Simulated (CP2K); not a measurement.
# Sb2Ru (Pnnm) in CP2K: a series of runs

The runs below take Sb2Ru through band structure, with PBEsol, LDA.

Everything below comes from runs of CP2K 2026.2. Logs are shortened: lines on timing, memory, paths and dates and some standing lists are left out, and cuts for length are marked.

**The experiment to reproduce.**

From “Huge Thermoelectric Power Factor: FeSb2 versus FeAs2 and RuSb2”, 2009, arxiv:0910.0784, for a bulk crystal of Sb2Ru: band gap 0.29 eV (from transport).

The results are compared with them further down.

### Step 1. The crystal as given

It takes space group Pnnm (No. 58, orthorhombic). The conventional cell has a = 5.951 Å, b = 6.674 Å, c = 3.179 Å, α = 90.00°, β = 90.00°, γ = 90.00°. Sb (site symmetry m) is surrounded by 3 Ru at 2.63 to 2.65 Å and 1 Sb at 2.86 Å. Ru (site symmetry 2/m) is surrounded by 6 Sb at 2.63 to 2.65 Å.

### Step 2. Band structure, PBEsol

Contents of sb2ru_bands.inp:

```
&GLOBAL
  PROJECT sb2ru_bands
  RUN_TYPE ENERGY_FORCE
  PRINT_LEVEL LOW
&END GLOBAL
&FORCE_EVAL
  METHOD QS
  STRESS_TENSOR ANALYTICAL
  &DFT
    BASIS_SET_FILE_NAME BASIS_MOLOPT_UZH
    POTENTIAL_FILE_NAME POTENTIAL_UZH
    &MGRID
      CUTOFF 450
      REL_CUTOFF 60
      NGRIDS 5
    &END MGRID
    &QS
      METHOD GPW
      EPS_DEFAULT 1.0E-10
    &END QS
    &KPOINTS
      SCHEME MONKHORST-PACK 5 4 8
      GAMMA_CENTERED T
      SYMMETRY T
      SYMMETRY_BACKEND SPGLIB
    &END KPOINTS
    &SCF
      SCF_GUESS ATOMIC
      EPS_SCF 1.0E-6
      MAX_SCF 100
      ADDED_MOS 24
      CHOLESKY OFF
      EPS_EIGVAL 1.0E-7
      &DIAGONALIZATION ON
        ALGORITHM STANDARD
      &END DIAGONALIZATION
      &MIXING ON
        METHOD BROYDEN_MIXING
        ALPHA 0.4
        BETA 1.5
        NBUFFER 8
      &END MIXING
      &SMEAR ON
        METHOD FERMI_DIRAC
        ELECTRONIC_TEMPERATURE [K] 116.045
      &END SMEAR
    &END SCF
    &XC
      &XC_FUNCTIONAL
        &GGA_X_PBE_SOL
        &END GGA_X_PBE_SOL
        &GGA_C_PBE_SOL
        &END GGA_C_PBE_SOL
      &END XC_FUNCTIONAL
    &END XC
    &PRINT
      &KPOINTS ON
      &END KPOINTS
      &MULLIKEN ON
      &END MULLIKEN
      &MO ON
        ENERGIES T
        OCCUPATION_NUMBERS T
        &EACH
          QS_SCF 0
        &END EACH
        ADD_LAST NUMERIC
      &END MO
      &BAND_STRUCTURE
        FILE_NAME bands.bs
        ADDED_MOS 2
        &KPOINT_SET
          UNITS B_VECTOR
          NPOINTS 8
          SPECIAL_POINT GAMMA 0.00000000 0.00000000 0.00000000
          SPECIAL_POINT X 0.00000000 0.00000000 0.50000000
          SPECIAL_POINT S 0.50000000 0.00000000 0.50000000
          SPECIAL_POINT Y 0.50000000 0.00000000 0.00000000
          SPECIAL_POINT GAMMA 0.00000000 0.00000000 0.00000000
          SPECIAL_POINT Z 0.00000000 0.50000000 0.00000000
          SPECIAL_POINT U 0.00000000 0.50000000 0.50000000
          SPECIAL_POINT R 0.50000000 0.50000000 0.50000000
          SPECIAL_POINT T 0.50000000 0.50000000 0.00000000
          SPECIAL_POINT Z 0.00000000 0.50000000 0.00000000
        &END KPOINT_SET
        &KPOINT_SET
          UNITS B_VECTOR
          NPOINTS 8
          SPECIAL_POINT Y 0.50000000 0.00000000 0.00000000
          SPECIAL_POINT T 0.50000000 0.50000000 0.00000000
        &END KPOINT_SET
        &KPOINT_SET
          UNITS B_VECTOR
          NPOINTS 8
          SPECIAL_POINT U 0.00000000 0.50000000 0.50000000
          SPECIAL_POINT X 0.00000000 0.00000000 0.50000000
        &END KPOINT_SET
        &KPOINT_SET
          UNITS B_VECTOR
          NPOINTS 8
          SPECIAL_POINT S 0.50000000 0.00000000 0.50000000
          SPECIAL_POINT R 0.50000000 0.50000000 0.50000000
        &END KPOINT_SET
      &END BAND_STRUCTURE
    &END PRINT
  &END DFT
  &SUBSYS
    &CELL
      A 5.9514000000 0.0000000000 0.0000000000
      B 0.0000000000 6.6743000000 0.0000000000
      C 0.0000000000 0.0000000000 3.1790000000
      PERIODIC XYZ
    &END CELL
    &COORD
      Sb  1.8973063200 5.7332237000 1.5895000000
      Sb  4.0540936800 0.9410763000 1.5895000000
      Sb  4.8730063200 4.2782263000 0.0000000000
      Sb  1.0783936800 2.3960737000 0.0000000000
      Ru  2.9757000000 3.3371500000 1.5895000000
      Ru  0.0000000000 0.0000000000 0.0000000000
    &END COORD
    &KIND Sb
      BASIS_SET TZVP-MOLOPT-PBE-GTH-q5
      POTENTIAL GTH-PBE-q5
    &END KIND
    &KIND Ru
      BASIS_SET TZVP-MOLOPT-PBE-GTH-q16
      POTENTIAL GTH-PBE-q16
    &END KIND
    &PRINT
      &ATOMIC_COORDINATES ON
      &END ATOMIC_COORDINATES
      &CELL ON
      &END CELL
    &END PRINT
  &END SUBSYS
  &PRINT
    &FORCES ON
    &END FORCES
    &STRESS_TENSOR ON
    &END STRESS_TENSOR
  &END PRINT
&END FORCE_EVAL
```

Potentials or basis: POTENTIAL_UZH Sb GTH-PBE-q5, Ru GTH-PBE-q16; TZVP-MOLOPT-PBE-GTH basis.

Launch:

```
OMP_NUM_THREADS=1 mpirun -n 3 cp2k.psmp -i sb2ru_bands.inp -o sb2ru_bands.out
```

sb2ru_bands.out:

```text

 CP2K| version string:                                       CP2K version 2026.2
 CP2K| Input file name                                           sb2ru_bands.inp

 GLOBAL| Force Environment number                                              1
 GLOBAL| Basis set file name                                    BASIS_MOLOPT_UZH
 GLOBAL| Potential file name                                       POTENTIAL_UZH
 GLOBAL| MM Potential file name                                     MM_POTENTIAL
 GLOBAL| Coordinate file name                                      __STD_INPUT__
 GLOBAL| Method name                                                        CP2K
 GLOBAL| Project name                                                sb2ru_bands
 GLOBAL| Run type                                                   ENERGY_FORCE
 GLOBAL| FFT library                                                       FFTW3
[... 8 lines left out ...]
 GLOBAL| CPU model name                                                  UNKNOWN

 CELL| Volume [angstrom^3]:                                           126.274423
 CELL| Vector a [angstrom]:       5.951     0.000     0.000   |a| =     5.951400
 CELL| Vector b [angstrom]:       0.000     6.674     0.000   |b| =     6.674300
 CELL| Vector c [angstrom]:       0.000     0.000     3.179   |c| =     3.179000
 CELL| Angle (b,c), alpha [degree]:                                    90.000000
 CELL| Angle (a,c), beta  [degree]:                                    90.000000
 CELL| Angle (a,b), gamma [degree]:                                    90.000000
 CELL| Numerically orthorhombic:                                             YES
 CELL| Periodicity                                                           XYZ

 CELL_REF| Volume [angstrom^3]:                                       126.274423
 CELL_REF| Vector a [angstrom     5.951     0.000     0.000   |a| =     5.951400
 CELL_REF| Vector b [angstrom     0.000     6.674     0.000   |b| =     6.674300
 CELL_REF| Vector c [angstrom     0.000     0.000     3.179   |c| =     3.179000
 CELL_REF| Angle (b,c), alpha [degree]:                                90.000000
 CELL_REF| Angle (a,c), beta  [degree]:                                90.000000
 CELL_REF| Angle (a,b), gamma [degree]:                                90.000000
 CELL_REF| Numerically orthorhombic:                                         YES
 CELL_REF| Periodicity                                                       XYZ

[... 8 lines left out ...]
 TOTAL NUMBERS AND MAXIMUM NUMBERS

  Total number of            - Atomic kinds:                                   2
                             - Atoms:                                          6
                             - Shell sets:                                     6
                             - Shells:                                        50
                             - Primitive Cartesian functions:                 30
                             - Cartesian basis functions:                    154
                             - Spherical basis functions:                    138

  Maximum angular momentum of- Orbital basis functions:                        3
                             - Local part of the GTH pseudopotential:          2
                             - Non-local part of the GTH pseudopotential:      4

 MODULE QUICKSTEP: ATOMIC COORDINATES IN ANGSTROM

   Atom Kind Element         X             Y             Z       Z(eff)     Mass
      1    1 Sb   51      1.897306      5.733224      1.589500   5.0000 121.7600
      2    1 Sb   51      4.054094      0.941076      1.589500   5.0000 121.7600
      3    1 Sb   51      4.873006      4.278226      0.000000   5.0000 121.7600
      4    1 Sb   51      1.078394      2.396074      0.000000   5.0000 121.7600
      5    2 Ru   44      2.975700      3.337150      1.589500  16.0000 101.0700
      6    2 Ru   44      0.000000      0.000000      0.000000  16.0000 101.0700

 SCF PARAMETERS         Density guess:                                    ATOMIC
[... 30 lines left out ...]
 MO| Sum:                                                              52.000000
 MO| E(Fermi):            0.337540 a.u.          9.184926 eV
 MO| Band gap:            0.080419 a.u.          2.188325 eV

 [... the levels of further k-points ...]

 !-----------------------------------------------------------------------------!
                     Mulliken Population Analysis

 #  Atom  Element  Kind  Atomic population                           Net charge
       1     Sb       1          4.567819                              0.432181
       2     Sb       1          4.567823                              0.432177
       3     Sb       1          4.567820                              0.432180
       4     Sb       1          4.567814                              0.432186
       5     Ru       2         16.864365                             -0.864365
       6     Ru       2         16.864358                             -0.864358
 # Total charge                             52.000000                  0.000000

 !-----------------------------------------------------------------------------!

 KPOINTS| Band Structure Calculation
 KPOINTS| Number of k-point sets                                               4
 KPOINTS| Number of added MOs/bands                                            2
 KPOINTS| Number of k-points in set    1                                      73
 KPOINTS| In units of b-vector [2pi/Bohr]
 KPOINTS| Special point     1       GAMMA     0.000000     0.000000     0.000000
 KPOINTS| Special point     2           X     0.000000     0.000000     0.500000
 KPOINTS| Special point     3           S     0.500000     0.000000     0.500000
 KPOINTS| Special point     4           Y     0.500000     0.000000     0.000000
 KPOINTS| Special point     5       GAMMA     0.000000     0.000000     0.000000
 KPOINTS| Special point     6           Z     0.000000     0.500000     0.000000
 KPOINTS| Special point     7           U     0.000000     0.500000     0.500000
 KPOINTS| Special point     8           R     0.500000     0.500000     0.500000
 KPOINTS| Special point     9           T     0.500000     0.500000     0.000000
 KPOINTS| Special point    10           Z     0.000000     0.500000     0.000000
 KPOINTS| Number of k-points in set    2                                       9
 KPOINTS| In units of b-vector [2pi/Bohr]
 KPOINTS| Special point     1           Y     0.500000     0.000000     0.000000
 KPOINTS| Special point     2           T     0.500000     0.500000     0.000000
 KPOINTS| Number of k-points in set    3                                       9
 KPOINTS| In units of b-vector [2pi/Bohr]
 KPOINTS| Special point     1           U     0.000000     0.500000     0.500000
 KPOINTS| Special point     2           X     0.000000     0.000000     0.500000
 KPOINTS| Number of k-points in set    4                                       9
 KPOINTS| In units of b-vector [2pi/Bohr]
 KPOINTS| Special point     1           S     0.500000     0.000000     0.500000
 KPOINTS| Special point     2           R     0.500000     0.500000     0.500000

 ENERGY| Total FORCE_EVAL ( QS ) energy [hartree]           -210.318452247991104

 FORCES| Atomic forces [hartree/bohr]
 FORCES|   Atom     x               y               z               |f|
 FORCES|      1  7.87165957E-04 -4.86017273E-03  2.10655388E-10   4.92350579E-03
 FORCES|      2 -7.87163228E-04  4.86016663E-03  2.09066687E-10   4.92349932E-03
 FORCES|      3  7.84965573E-04  4.86065288E-03 -2.81106707E-11   4.92362848E-03
 FORCES|      4 -7.84965730E-04 -4.86066538E-03 -2.88383702E-11   4.92364085E-03
 FORCES|      5  5.86860845E-09  9.58007870E-09  8.86918088E-11   1.12350496E-08
 FORCES|      6 -7.03894665E-09  1.11922914E-08  1.03980701E-09   1.32625546E-08
 FORCES| Sum     1.40140990E-09  2.16098878E-09  1.49127186E-09
 FORCES| Total atomic force                                       2.97619118E-09

 STRESS| Analytical stress tensor [bar]
 STRESS|                        x                   y                   z
 STRESS|      x        5.91511099386E+04   1.00897811627E-01   2.55728532848E-04
 STRESS|      y        1.00897811627E-01   4.41103083951E+04   2.27197142239E-04
 STRESS|      z        2.55728532848E-04   2.27197142239E-04   5.25023714264E+04
 STRESS| 1/3 Trace                                             5.19212632534E+04
 STRESS| Determinant                                           1.36987806781E+14

 STRESS| Eigenvectors and eigenvalues of the analytical stress tensor [bar]
 STRESS|                        1                   2                   3
 STRESS| Eigenvalues   4.41103083945E+04   5.25023714264E+04   5.91511099393E+04
 STRESS|      x          -0.000006708274     -0.000000038463      0.999999999977
 STRESS|      y           0.999999999977      0.000000027072      0.000006708274
 STRESS|      z          -0.000000027073      1.000000000000      0.000000038463
```

It took 23 s on 3 MPI ranks of Arm Neoverse V2, shared host.

Results:

| Item | Value |
| --- | --- |
| Free energy | -5723.0561 eV |
| Pressure | 5.2 GPa |
| Largest force | 0.253 eV/Å |
| Band gap along the path | none (metal or under the smearing width) |
| Mulliken charges | Sb +0.43; Ru -0.86 e |

Forces in eV/Å, atoms in the order of the input:
```
Sb   0.040 -0.250  0.000
Sb  -0.040  0.250  0.000
Sb   0.040  0.250  0.000
Sb  -0.040 -0.250  0.000
Ru   0.000  0.000  0.000
Ru   0.000  0.000  0.000
```

Stress tensor (GPa, compression positive):
```
5.92 0.00 0.00
0.00 4.41 0.00
0.00 0.00 5.25
```

Levels at the corners of the path, in eV from the Fermi level:
| point | band 23 | band 24 | band 25 | band 26 | band 27 | band 28 | band 29 | band 30 |
| --- | --- | --- | --- | --- | --- | --- | --- | --- |
| Γ | -1.20 | -0.71 | -0.67 | -0.60 | 1.81 | 2.53 | 3.59 | 4.04 |
| X | -1.40 | -1.40 | -0.73 | -0.73 | 0.57 | 0.57 | 1.99 | 1.99 |
| S | -1.64 | -1.64 | -0.99 | -0.99 | 0.99 | 0.99 | 2.00 | 2.00 |
| Y | -0.83 | -0.83 | -0.70 | -0.70 | 2.88 | 2.88 | 4.01 | 4.01 |
| Γ | -1.20 | -0.71 | -0.67 | -0.60 | 1.81 | 2.53 | 3.59 | 4.04 |
| Z | -0.73 | -0.73 | -0.57 | -0.57 | 2.41 | 2.41 | 2.88 | 2.88 |
| U | -1.76 | -1.76 | -0.16 | -0.16 | 0.53 | 0.53 | 0.97 | 0.97 |
| R | -1.59 | -1.59 | 0.05 | 0.05 | 0.62 | 0.62 | 2.38 | 2.38 |
| T | -0.88 | -0.88 | -0.63 | -0.63 | 1.44 | 1.44 | 4.31 | 4.31 |
| Z | -0.73 | -0.73 | -0.57 | -0.57 | 2.41 | 2.41 | 2.88 | 2.88 |
| Y | -0.83 | -0.83 | -0.70 | -0.70 | 2.88 | 2.88 | 4.01 | 4.01 |
| T | -0.88 | -0.88 | -0.63 | -0.63 | 1.44 | 1.44 | 4.31 | 4.31 |
| U | -1.76 | -1.76 | -0.16 | -0.16 | 0.53 | 0.53 | 0.97 | 0.97 |
| X | -1.40 | -1.40 | -0.73 | -0.73 | 0.57 | 0.57 | 1.99 | 1.99 |
| S | -1.64 | -1.64 | -0.99 | -0.99 | 0.99 | 0.99 | 2.00 | 2.00 |
| R | -1.59 | -1.59 | 0.05 | 0.05 | 0.62 | 0.62 | 2.38 | 2.38 |

Caveat: Mulliken charges move with the basis; the potentials were made for another functional, which shifts forces and pressure; spin-orbit coupling is left out, which moves the levels of the heavy elements; the basis of atomic orbitals isn't converged, which shifts pressures, moduli and gaps.

### Step 3. Band structure, LDA

Changes to sb2ru_bands.inp since step 2:

```diff
@@ -10,3 +10,3 @@
     BASIS_SET_FILE_NAME BASIS_MOLOPT_UZH
-    POTENTIAL_FILE_NAME POTENTIAL_UZH
+    POTENTIAL_FILE_NAME GTH_POTENTIALS
     &MGRID
@@ -14,3 +14,3 @@
       REL_CUTOFF 60
-      NGRIDS 5
+      NGRIDS 4
     &END MGRID
@@ -18,3 +18,3 @@
       METHOD GPW
-      EPS_DEFAULT 1.0E-10
+      EPS_DEFAULT 1.0E-9
     &END QS
@@ -44,3 +44,3 @@
         METHOD FERMI_DIRAC
-        ELECTRONIC_TEMPERATURE [K] 116.045
+        ELECTRONIC_TEMPERATURE [K] 580.226
       &END SMEAR
@@ -49,6 +49,6 @@
       &XC_FUNCTIONAL
-        &GGA_X_PBE_SOL
-        &END GGA_X_PBE_SOL
-        &GGA_C_PBE_SOL
-        &END GGA_C_PBE_SOL
+        &LDA_X
+        &END LDA_X
+        &LDA_C_PW
+        &END LDA_C_PW
       &END XC_FUNCTIONAL
@@ -70,3 +70,3 @@
         FILE_NAME bands.bs
-        ADDED_MOS 2
+        ADDED_MOS 6
         &KPOINT_SET
@@ -114,7 +114,8 @@
     &COORD
-      Sb  1.8973063200 5.7332237000 1.5895000000
-      Sb  4.0540936800 0.9410763000 1.5895000000
-      Sb  4.8730063200 4.2782263000 0.0000000000
-      Sb  1.0783936800 2.3960737000 0.0000000000
-      Ru  2.9757000000 3.3371500000 1.5895000000
+      SCALED
+      Sb  0.3188000000 0.8590000000 0.5000000000
+      Sb  0.6812000000 0.1410000000 0.5000000000
+      Sb  0.8188000000 0.6410000000 0.0000000000
+      Sb  0.1812000000 0.3590000000 0.0000000000
+      Ru  0.5000000000 0.5000000000 0.5000000000
       Ru  0.0000000000 0.0000000000 0.0000000000
@@ -123,3 +124,3 @@
       BASIS_SET TZVP-MOLOPT-PBE-GTH-q5
-      POTENTIAL GTH-PBE-q5
+      POTENTIAL GTH-PADE-q5
     &END KIND
@@ -127,3 +128,3 @@
       BASIS_SET TZVP-MOLOPT-PBE-GTH-q16
-      POTENTIAL GTH-PBE-q16
+      POTENTIAL GTH-PADE-q16
     &END KIND
@@ -134,2 +135,4 @@
       &END CELL
+      &SYMMETRY ON
+      &END SYMMETRY
     &END PRINT
```

Potentials or basis: GTH_POTENTIALS Sb GTH-PADE-q5, Ru GTH-PADE-q16; TZVP-MOLOPT-PBE-GTH basis.

Launch:

```
OMP_NUM_THREADS=1 mpirun -n 3 cp2k.psmp -i sb2ru_bands.inp -o sb2ru_bands.out
```

It took 21 s on 3 MPI ranks of Arm Neoverse V2, shared host.

The run converged. Its results:

| Property | Result |
| --- | --- |
| Free energy | -5769.5428 eV |
| Pressure | -1.3 GPa |
| Largest force | 0.120 eV/Å |
| Band gap along the path | 0.10 eV, indirect (least direct gap 0.64 eV) |
| Mulliken charges | Sb +0.33; Ru -0.66 e |

Forces on the atoms (eV/Å):
```
Sb  -0.011 -0.119  0.000
Sb   0.011  0.119  0.000
Sb  -0.011  0.119  0.000
Sb   0.011 -0.119  0.000
Ru   0.000  0.000  0.000
Ru   0.000  0.000  0.000
```

Stress tensor (GPa, compression positive):
```
-1.21  0.00  0.00
 0.00 -2.11  0.00
 0.00  0.00 -0.71
```

Levels at the corners of the path, in eV from the valence-band top:
| point | band 22 | band 23 | band 24 | band 25 | band 26 | band 27 | band 28 | band 29 | band 30 | band 31 |
| --- | --- | --- | --- | --- | --- | --- | --- | --- | --- | --- |
| Γ | -1.70 | -1.15 | -0.66 | -0.60 | -0.53 | 1.83 | 2.48 | 3.52 | 3.96 | 4.62 |
| X | -2.49 | -1.35 | -1.35 | -0.68 | -0.68 | 0.60 | 0.60 | 1.99 | 1.99 | 2.86 |
| S | -1.65 | -1.60 | -1.60 | -0.94 | -0.94 | 1.00 | 1.00 | 2.00 | 2.00 | 3.46 |
| Y | -1.74 | -0.85 | -0.85 | -0.63 | -0.63 | 2.87 | 2.87 | 3.96 | 3.96 | 4.28 |
| Γ | -1.70 | -1.15 | -0.66 | -0.60 | -0.53 | 1.83 | 2.48 | 3.52 | 3.96 | 4.62 |
| Z | -1.67 | -0.66 | -0.66 | -0.54 | -0.54 | 2.40 | 2.40 | 2.86 | 2.86 | 3.63 |
| U | -2.12 | -1.66 | -1.66 | -0.23 | -0.23 | 0.57 | 0.57 | 0.96 | 0.96 | 2.96 |
| R | -1.63 | -1.50 | -1.50 | 0.00 | 0.00 | 0.64 | 0.64 | 2.41 | 2.41 | 3.35 |
| T | -1.78 | -0.92 | -0.92 | -0.57 | -0.57 | 1.43 | 1.43 | 4.31 | 4.31 | 4.56 |
| Z | -1.67 | -0.66 | -0.66 | -0.54 | -0.54 | 2.40 | 2.40 | 2.86 | 2.86 | 3.63 |
| Y | -1.74 | -0.85 | -0.85 | -0.63 | -0.63 | 2.87 | 2.87 | 3.96 | 3.96 | 4.28 |
| T | -1.78 | -0.92 | -0.92 | -0.57 | -0.57 | 1.43 | 1.43 | 4.31 | 4.31 | 4.56 |
| U | -2.12 | -1.66 | -1.66 | -0.23 | -0.23 | 0.57 | 0.57 | 0.96 | 0.96 | 2.96 |
| X | -2.49 | -1.35 | -1.35 | -0.68 | -0.68 | 0.60 | 0.60 | 1.99 | 1.99 | 2.86 |
| S | -1.65 | -1.60 | -1.60 | -0.94 | -0.94 | 1.00 | 1.00 | 2.00 | 2.00 | 3.46 |
| R | -1.63 | -1.50 | -1.50 | 0.00 | 0.00 | 0.64 | 0.64 | 2.41 | 2.41 | 3.35 |

Caveat: Mulliken charges move with the basis; spin-orbit coupling is left out, which moves the levels of the heavy elements; the basis of atomic orbitals isn't converged, which shifts pressures, moduli and gaps.

### Step 4. Comparison with measurements

Step 2. Measured gap of Sb2Ru: 0.29 eV (from transport; “Huge Thermoelectric Power Factor: FeSb2 versus FeAs2 and RuSb2”, 2009, arxiv:0910.0784). This calculation gives 0.00 eV (-0.29 eV). Spin-orbit coupling on Ru, Sb is left out. The value is that of PBEsol in an atomic basis (POTENTIAL_UZH Sb GTH-PBE-q5, Ru GTH-PBE-q16; TZVP-MOLOPT-PBE-GTH basis), whose error adds to the functional's,, without temperature or zero-point motion. Semilocal functionals fall short of measured gaps as a rule.

Step 3. Against the measured gap of Sb2Ru, 0.29 eV (from transport; “Huge Thermoelectric Power Factor: FeSb2 versus FeAs2 and RuSb2”, 2009, arxiv:0910.0784), the calculated 0.10 eV is off by -0.19 eV. Spin-orbit coupling on Ru, Sb is left out. The value is that of LDA in an atomic basis (GTH_POTENTIALS Sb GTH-PADE-q5, Ru GTH-PADE-q16; TZVP-MOLOPT-PBE-GTH basis), whose error adds to the functional's,, without temperature or zero-point motion. Semilocal functionals fall short of measured gaps as a rule.
